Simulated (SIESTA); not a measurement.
# Cu: equation of state with BLYP

Cu:

```
CELL_PARAMETERS angstrom
0.00000 1.80750 1.80750
1.80750 0.00000 1.80750
1.80750 1.80750 0.00000
ATOMIC_POSITIONS crystal
Cu 0.00000 0.00000 0.00000
```

```yaml
Program: SIESTA 5.4.2
Task: equation of state
Functional: BLYP
Potentials_or_basis: PseudoDojo 0.4 standard (PBE files)
Basis: DZP (energy shift 0.002 Ry)
Grid_cutoff: 800 Ry
Energy_shift: 0.002 Ry
k_mesh: 13 × 13 × 13
Occupations: fermi-dirac, width 0.05 eV
Spin: no spin polarisation
```

```
Equilibrium volume : 12.57 Å³/atom (rough: see the caveat)
Bulk modulus       : 93 GPa (rough)
```

Energy against volume, from the lowest point:
| volume (Å³/atom) | energy (meV/atom) |
| --- | --- |
| 11.102 | 75.65 |
| 11.338 | 50.08 |
| 11.574 | 30.40 |
| 11.810 | 16.40 |
| 12.047 | 7.43 |
| 12.283 | 2.40 |
| 12.519 | 0.00 |

All runs of the series together: 3.2 min on 1 thread of Arm Neoverse V1 (shared host).

Caveat: the fit is doubtful: noisy points or a state that changes with volume; the minimum lies near or beyond the end of the volumes run; semicore shells carry a single zeta, which can move pressures by several GPa and volumes by a few percent; the potentials were made for another functional, which shifts forces and pressure; the basis of atomic orbitals isn't converged, which shifts pressures, moduli and gaps.
